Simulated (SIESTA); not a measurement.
MnAu under changes of volume

One of the cells (16.834 Å³/atom); the others are scaled copies at fixed shape and fractional positions:

```
Au Mn
1.0
     3.22900    0.00000    0.00000
     0.00000    3.22900    0.00000
     0.00000    0.00000    3.22900
Au Mn
1 1
Direct
  0.00000 0.00000 0.00000
  0.50000 0.50000 0.50000
```

The cell comes from a database or a generator and needn't be the stable form of this composition.

| Property | Result |
| --- | --- |
| Program | SIESTA 5.4.2 |
| Functional | PBE |
| Potentials or basis | PseudoDojo 0.4 standard (PBE files) |
| Basis | DZP (energy shift 0.002 Ry) |
| Grid cutoff | 800 Ry |
| Energy shift | 0.002 Ry |
| k mesh | 8 × 8 × 8 |
| Occupations | fermi-dirac, width 0.05 eV |
| Spin | collinear spin, ferromagnetic start |
| Starting moments | [0.0, 4.0] μB |

```csv
volume (Å³/atom),energy over the lowest point (meV/atom),pressure (GPa),moment (μB per cell)
15.513,?,?,?
15.843,17.10,6.8,4.01
16.173,6.11,4.0,4.06
16.834,0.00,-0.8,4.15
17.164,3.86,-2.9,4.19
17.494,11.58,-4.6,4.22
```

Problem. What does the run at 15.513 Å³/atom give?

Solution. Energy over the lowest point 34.02 meV/atom; pressure 10.0 GPa; moment 3.96 μB per cell.

Worked out: A Birch-Murnaghan fit of order 3 (a polynomial in V^(-2/3)) to the other rows has its minimum at 16.71 Å³/atom with B0 = V·E''(V) = 113 GPa and B' = 4.7. It gives 34.26 meV/atom at 15.513 Å³/atom, against the run's 34.02, and -dE/dV = 9.9 GPa, against 10.0. A straight line through the other rows of the moment, of slope 0.129 μB per Å³/atom, extrapolates to 3.97 μB, against the run's 3.96.

Energies are extrapolated to zero smearing.

Caveats: semicore shells carry a single zeta, which can move pressures by several GPa and volumes by a few percent; the basis of atomic orbitals isn't converged, which shifts pressures, moduli and gaps.

Cost: 6 timed runs behind this (PBE single point; inputs of 2 atoms) took 92 s to 1.8 min of wall time each (median 95 s), on one thread of Arm Neoverse V1. Launch command of the longest: `siesta < MnAu.fdf > MnAu.out 2>&1`. The hosts were shared, so the times are rough.
